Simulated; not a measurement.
# KCaCl3 (Pm-3m), random displacements

The calculation used DFT PBEsol, scalar-relativistic, plane waves, PAW. Settings: plane waves to 420 eV, k-mesh 4×4×4 (Γ-centred), Gaussian smearing 0.05 eV. No spin polarisation. Energies are free energies at this smearing, counted from the undisturbed cell; pressure is positive in compression.

Reference structure (relaxed at this level; it needn't be the usual structure):

```xyz
5
Lattice="5.3058 0.0000 0.0000 0.0000 5.3058 0.0000 0.0000 0.0000 5.3058" Properties=species:S:1:pos:R:3 pbc="T T T"
K     0.0000    0.0000    0.0000
Ca    2.6529    2.6529    2.6529
Cl    0.0000    2.6529    2.6529
Cl    2.6529    0.0000    2.6529
Cl    2.6529    2.6529    0.0000
```

The atoms are displaced (Å, in the unstrained cell):

```csv
atom,ux,uy,uz
K1,-0.326,0.236,0.047
Ca2,0.550,-0.335,-0.198
Cl3,0.052,-0.237,-0.091
Cl4,-0.568,0.073,0.396
Cl5,0.292,0.262,-0.154
```

Strain (Voigt, engineering shear): (0.0797, 0.0291, 0.0491, -0.0530, 0.0080, 0.1098).

Question: What are the energy change, the stress and the forces?

Answer: ΔE = 273.1 meV/atom; stress (xx, yy, zz, yz, xz, xy; compression positive) (1.43, -2.30, -2.74, 0.29, 0.42, -1.32) GPa; gap on the mesh 3.66 eV.
```
atom Fx (eV/Å) Fy Fz
  K1       0.27  -0.16  -0.28
 Ca2      -2.77   0.50   0.40
 Cl3       1.37   0.26  -0.18
 Cl4       0.84  -0.24  -0.32
 Cl5       0.29  -0.36   0.38
```

Symmetry holds off the tilts and polar distortions that many cubic perovskites undergo.

Cost: 1 run of about 0.45 core-minutes, on Intel Xeon Processor @ 2.50GHz (Skylake/Cascade Lake) (shared hosts).